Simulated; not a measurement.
How the vibrations of NbN change with volume

Computed with DFT PBEsol, scalar-relativistic, plane waves, PAW. Cutoff 420 eV, 16×16×16 k-points (Γ-centred), Fermi-Dirac smearing of 0.15 eV. No spin polarisation. Phonons by linear response, acoustic sum rule imposed.

Relaxed structure:
Space group Fm-3m (No. 225). a = 4.382 Å, b = 4.382 Å, c = 4.382 Å, α = 90.00°, β = 90.00°, γ = 90.00°
```tsv
atom	site	symmetry	x	y	z
Nb	4b	m-3m	0.5000	0.0000	0.0000
N	4a	m-3m	0.0000	0.0000	0.0000
```

In a metal, frequencies depend on the k mesh and the smearing, soft modes most.

Cells at 0.98 and 1.02 times the equilibrium volume were relaxed in shape and atoms as far as symmetry leaves them free; γ = −d ln ν / d ln V, modes matched by rank.

**Question.** Give the optical frequencies at Γ (cm⁻¹) at the three volumes and the mode Grüneisen parameters.

**Answer.**
| 0.98 V | V | 1.02 V | γ | degeneracy |
| --- | --- | --- | --- | --- |
| 432 | 406 | 381 | 3.14 | 3 |

**Question.** What pressures hold the two strained cells, and what bulk modulus follows?

**Answer.** 7.01 GPa at 0.98 V and -6.28 GPa at 1.02 V, so B = −dP/d ln V ≈ 332 GPa.

Cost: 6 of the runs behind this took 3.3 to 31 s of wall time each (median 22 s), on one thread of AMD EPYC 7R43 (Zen 3) or Arm Neoverse V1. The hosts were shared, and the program was a development build.
